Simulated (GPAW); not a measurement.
Runs of GPAW 26.7.0 on SnO2 (Cassiterite). Symmetry: P4_2/mnm, No. 136, tetragonal system. Conventional cell: a = 4.738 Å, b = 4.738 Å, c = 3.187 Å, α = 90.00°, β = 90.00°, γ = 90.00°. Sn (site symmetry mmm) has 6 O at 2.05 to 2.06 Å as nearest neighbours. O (site symmetry m2m) is surrounded by 3 Sn at 2.05 to 2.06 Å. 

```tsv
task	level	potentials or basis	spin	cell	k mesh	optimizer	fmax	max steps	band path	band points	gap on the mesh (eV)	pressure (GPa)	relaxed volume (Å³/atom)	largest force (eV/Å)
single point	TB-mBJ	GPAW PAW data sets for LDA (gpaw-data 1.2.1), pw	off	as given	4 × 4 × 6	-	-	-	-	-	3.16	-	-	-
relaxation of cell and atoms	revPBE+D4	the program's PAW data sets (release 1.2.1) made for this functional, pw	off	relaxed	4 × 4 × 5	BFGS	0.01 eV/Å	100	-	-	1.06	0.0	12.22	-
relaxation of cell and atoms	PBEsol	PAW data sets generated in the run's folder for this functional, pw	off	relaxed	4 × 4 × 5	LBFGS	0.05 eV/Å	100	-	-	1.02	0.0	(c)	0.04
band structure	LDA	JTH PAW 2.0, LDA, pw	off	as given	4 × 4 × 5	-	-	-	GXMGZRAZ,XR,MA	60	(b)	(a)	-	0.14
band structure	r4SCAN	GPAW PAW data sets (gpaw-data 1.2.1), pw	SOC, no magnetisation	as given	4 × 4 × 5	-	-	-	GXMGZRAZ,XR,MA	80	1.93	1.5	-	0.06
```

Alike in all rows: cutoff (eV) 800; smearing fermi-dirac 0.05 eV.

Question: Fill in the values left out.

Answer: (a) -2.2; (b) 1.13; (c) 12.09.

Caveats: spin-orbit coupling is left out, which moves the levels of the heavy elements (some runs); the PAW data sets were made with another functional, which shifts forces and pressure a little (some runs); the real-space grid changes only in steps as the cell moves (some runs); a model potential gives levels but no total energy (some runs); the program truncates these outside data sets (some runs); spin-orbit coupling was added after a scalar SCF, so levels and gaps hold it while energy, forces, pressure and moments don't (some runs); this program's spin-orbit splittings come out too wide for heavy elements (some runs).

A k mesh can miss the band edges, and rows without SOC leave out spin-orbit coupling on Sn.

Wall-clock times with 6 atoms in the input: LDA band structure, 3.1 min; PBEsol cell relaxation, 3.8 min; revPBE+D4 cell relaxation, 4.9 min; TB-mBJ single point, 5.1 min; r4SCAN band structure, 8.2 min. They ran on one thread of Intel Xeon Platinum 8488C (Sapphire Rapids) or Intel Xeon at 2.8 GHz (Skylake/Cascade Lake). This isn't a like-for-like benchmark. The hosts were shared with other jobs, which can slow a run.
